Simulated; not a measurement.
# BAsO₄: enthalpy against pressure

BAsO₄, I-4, a = 4.439 Å, c = 6.742 Å. The structure is a COD entry; whether it is the stable form wasn't checked. The program: LDA, PAW, 420 eV, Γ-centred 8×8×8 mesh on 6 atoms, Gaussian smearing 0.02 eV; no spin polarisation. Cell and atoms are relaxed at each pressure, and no other structure is tried, so the rows at high pressure may lie past a change of phase. y is the enthalpy over the state at zero pressure; there V0 = 11.068 Å³/atom. The pressures are the targets, met within 0.03 GPa.

| P (GPa) | y (eV/atom) |
| --- | --- |
| -1.0 | -0.0698 |
| 0.0 | 0.0000 |
| 1.0 | 0.0684 |
| 4.0 | 0.2667 |
| 12.0 | 0.7550 |
| 25.0 | ? |
| 50.0 | 2.6801 |
| 90.0 | 4.4297 |

**Question.** Fit y = c1 P + c2 P² + c3 P³ to the other rows, say what c1 and c2 mean, and predict the missing value.

**Answer.** Least squares on the rows shown. y = 0.067173 P − 0.00036149 P² + 1.8001×10⁻⁶ P³. Since dH/dP = V, c1 is V0: 0.067173 eV/GPa × 160.2 = 10.761 Å³ against 11.068; c2 = −V0/(2B0) gives B0 = 93 GPa, where a Birch–Murnaghan fit to the volumes of the same runs (not shown) gives 51 GPa: a cubic over this range folds the higher terms into c2. Above P = −c2/(3 c3) = 67 GPa the cubic's slope, the volume, would rise with pressure, so the form fails there. At P = 25.0 the fit asked for gives 1.4815 eV/atom. The run gave 1.4636 eV/atom, so the fit is 0.0179 eV/atom too high, 0.4 % of the span of the series, against an rms of 0.0021 eV/atom on the fitted rows. With a term in P⁴ added, a fit to the same known rows predicts 1.4591 eV/atom, so most of the miss is curvature that the known rows already hold.

The mesh isn't the same in all rows (8×8×8, 10×10×10).

Cost: 15 of the runs behind this (inputs of 6 atoms) needed 19 s to 3.1 min of wall time each (median 87 s), on one thread of Arm Neoverse V1 or Arm Neoverse V2. For example: LDA cell relaxation, 1.9 min. Launch command: `dft run input.yaml --threads 1 --pin off --max-ram 2560MiB --backend cpu --events-out ev --progress --plain --runs-dir out`. The hosts were shared, so the times are rough. The program was a development build.
